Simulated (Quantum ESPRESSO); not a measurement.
LuAs:

```
Lu As
1.0
     0.00000    2.83819    2.83819
     2.83819    0.00000    2.83819
     2.83819    2.83819    0.00000
Lu As
1 1
Direct
  0.50000 0.50000 0.50000
  0.00000 0.00000 0.00000
```

The cell is a database's computed one.

```yaml
Program: Quantum ESPRESSO 7.5
Task: phonons
Functional: PBE
Potentials_or_basis: JTH 2.0 PBE
Cutoff: 490 eV
Density_cutoff: 2939 eV
k_mesh: 8 × 8 × 8
Occupations: methfessel-paxton, width 0.136 eV
Spin: no spin polarisation
Mixing_beta: 0.5
Most_SCF_iterations: 120
SCF_threshold: 4e-10 Ry
```

The cell and the atoms were relaxed first, to 23.32 Å³/atom (a = 4.041 Å, b = 4.041 Å, c = 4.041 Å, α = 60.00°, β = 60.00°, γ = 60.00°), and the response was taken there.

Question: Which optical modes does the crystal have at the zone centre, and which show in infrared and Raman spectra?

Answer: The optical modes are T1u. Infrared active: T1u. None is Raman active.

Optical modes at Γ, degenerate ones joined:
```csv
cm⁻¹,components,symmetry,active in
172,3,T1u,IR
```

Caveat: the cutoff is low for these files, which shifts pressure and relaxed volume.

Timing: the PBE phonon run behind this needed 11 min on one thread of Intel Xeon 6975P-C (Granite Rapids). The host was shared, so the time is rough.
